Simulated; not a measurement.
A plane-wave DFT run (scalar-relativistic PAW potentials unless the input names others): input and command.

```yaml
crystal:
  lattice:
    - [3.5195533134, 0.0, 0.0]
    - [0.0, 3.5195533134, 0.0]
    - [0.0, 0.0, 3.5195533134]
  atoms:
    - { symbol: Fe, position: [0.0, 0.5, 0.5], spin: 2.82 }
    - { symbol: Fe, position: [0.5, 0.5, 0.0], spin: 2.82 }
    - { symbol: Fe, position: [0.5, 0.0, 0.5], spin: 2.82 }
    - { symbol: Ni, position: [0.0, 0.0, 0.0], spin: 0.74 }
basis:
  ecutwfc: 420
kpoints:
  mp_grid: { grid: [12, 12, 12] }
hamiltonian:
  xc: b3-lyp
scf:
  occupations: { method: gaussian, width: 0.1 }
  max_iter: 100
output:
  forces: true
  eigenvalues: true
  stress: true
magnetization:
  spin_polarized: true
```

```bash
dft run input.yaml --threads 1 --pin off --max-ram 2560MiB --backend cpu --events-out ev --progress --plain --runs-dir out
```

Problem. Will this input run?

Solution. The program refuses it, because of an unknown functional (hamiltonian.xc: "pbe" → "b3-lyp"; the functional meant is spelt b3lyp). With the sound run's settings it is accepted.

Abridged log:
```
Error: YAML parse error: error: line 16 column 7: hamiltonian.xc: unknown variant `b3-lyp`, expected one of `lda`, `lda-pw`, `pw92`, `pbe`, `pbesol`, `rpbe`, `revpbe`, `blyp`, `pbe0`, `revpbe0`, `b3lyp`, `b3lyp5`, `hse06`, `wpbeh`, `hiss`, `lc_wpbe`, `cam_b3lyp`, `hf`, `r2scan`, `r2scanh`, `r2scan0`, `r2scan50`
  --> <input>:16:7
   |
14 |   mp_grid: { grid: [12, 12, 12] }
15 | hamiltonian:
16 |   xc: b3-lyp
   |       ^ hamiltonian.xc: unknown variant `b3-lyp`, expected one of `lda`, `lda-pw`, `pw92`, `pbe`, `pbesol`, `rpbe`, `revpbe`, `blyp`, `pbe0`, `revpbe0`, `b3lyp`, `b3lyp5`, `hse06`, `wpbeh`, `hiss`, `lc_wpbe`, `cam_b3lyp`, `hf`, `r2scan`, `r2scanh`, `r2scan0`, `r2scan50`
17 | scf:
18 |   occupations: { method: gaussian, width: 0.1 }
   |
```